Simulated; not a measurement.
# Structure relaxation of Cr₃B₄

These are results of an electronic-structure code, DFT PBE, scalar-relativistic, plane waves, PAW, not measurements. Cutoff 420 eV, Γ-centred k mesh, Gaussian smearing, no spin polarisation in the final step.

The start is a database structure of Cr₃B₄, space group Immm (No. 71).

```
Cr B
1.0
    -1.47600    1.49300    6.51000
     1.47600   -1.49300    6.51000
     1.47600    1.49300   -6.51000
Cr B
3 4
Direct
  0.81390 0.81390 0.00000
  0.18610 0.18610 0.00000
  0.00000 0.50000 0.50000
  0.63930 0.63930 0.00000
  0.36070 0.36070 0.00000
  0.56490 0.06490 0.50000
  0.43510 0.93510 0.50000
```

Steps on the 8×8×8 mesh (7 atoms). 4 of 6 steps are shown, and the free energy counts from the last. Trial steps that were taken back and renewals of the plane-wave basis can be among the rows.

| step | ΔF (meV/atom) | V (Å³/atom) | P (GPa) | largest force component (eV/Å) |
| --- | --- | --- | --- | --- |
| 1 | 10.0 | 8.20 | -7.48 | 0.714 |
| 2 | 1.7 | 8.05 | -2.88 | 0.410 |
| 3 | -0.2 | 7.96 | 0.29 | 0.068 |
| 6 | 0.0 | 7.97 | -0.04 | 0.002 |

A final relaxation ran on a 18×18×18 mesh. The relaxed crystal, Immm (No. 71):

```
Cr B
1.0
    -1.45922    1.46924    6.50889
     1.45922   -1.46924    6.50889
     1.45922    1.46924   -6.50889
Cr B
3 4
Direct
  0.81416 0.81416 0.00000
  0.18584 0.18584 0.00000
  0.50000 0.00000 0.50000
  0.64001 0.64001 0.00000
  0.35999 0.35999 0.00000
  0.06641 0.56641 0.50000
  0.93359 0.43359 0.50000
```

- Volume per atom: 7.97 Å³
- Density: 5.93 g/cm³
- Energy over the elements: -0.46 eV/atom
- Gap on the 18×18×18 mesh: 0 eV (a metal)

The zero of energy is the elements' standard structures at the same level; no fitted shifts are applied.

The final run used a 18×18×18 mesh on its 7-atom cell and 0.10 eV smearing. For metals, differences of a few meV/atom aren't resolved.

A structure relaxed within its symmetry needn't be a true minimum.

Cost: 3 runs of about 9.7 core-minutes in all, on Arm Neoverse V2 (shared hosts).